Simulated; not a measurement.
These are results of an electronic-structure code, DFT PBE, scalar-relativistic, plane waves, PAW, and for the lanthanide a 4f-in-core norm-conserving potential, not measurements. Settings: cutoff 690 eV, Γ-centred meshes spaced at most about 0.3 Å⁻¹, and about 0.25 Å⁻¹ or finer for metals (2π included), Gaussian smearing. No spin polarisation.

Temperature and zero-point effects are left out.

Question: Order these relaxed structures of TmB₄ by energy, lowest first, with the energy over the lowest of them.
1. Space group P4/mbm (No. 127), tetragonal, a = 7.045 Å, c = 3.986 Å. Around Tm lie 16 B at 2.71–2.82 Å and 2 B at 3.05 Å; B on a site of symmetry m2m is surrounded by 3 B at 1.70–1.73 Å, 4 Tm at 2.82 Å, 2 B at 3.02 Å and 2 Tm at 3.05 Å; around B on a site of symmetry 4 lie 1 B at 1.61 Å, 4 B at 1.74 Å, 1 B at 2.37 Å and 4 Tm at 2.71 Å; B on a site of symmetry m is surrounded by 5 B at 1.70–1.80 Å, 1 B at 2.55 Å and 4 Tm at 2.71–2.81 Å.
2. Space group I4/mmm (No. 139), tetragonal, a = 5.950 Å, c = 2.950 Å. Tm is surrounded by 8 B at 2.59 Å, 2 Tm at 2.95 Å and 8 B at 3.09 Å; around B lie 1 B at 1.69 Å, 4 B at 1.90 Å and 2 Tm at 2.59 Å.

Answer: 1 (0 meV/atom), 2 (984 meV/atom). Counting B atoms around Tm (those within 1.25 times the shortest such distance or 1.15 times the sum of covalent radii, 1.27 where that leaves under three; a plus sign parts nearer from farther groups): cell 1 has Tm 18; cell 2 has Tm 8+8. Cell 1 holds B–B bonds in all directions (shortest 1.61 Å); cell 2 holds B–B chains (shortest 1.69 Å). Origin: cell 1, reached from a Materials Project cell; cell 2, invented. Shaken at random and relaxed again, cell 2 falls into a cell with space group C2/m (No. 12), 0.72 eV/atom lower, so it is a saddle point or a shallow minimum.

Cells without such a test can be saddle points. Some candidate types were left out of the draw beforehand, so a known form may be missing.

The lanthanide is trivalent by construction, without f bands, f moments or other valences.
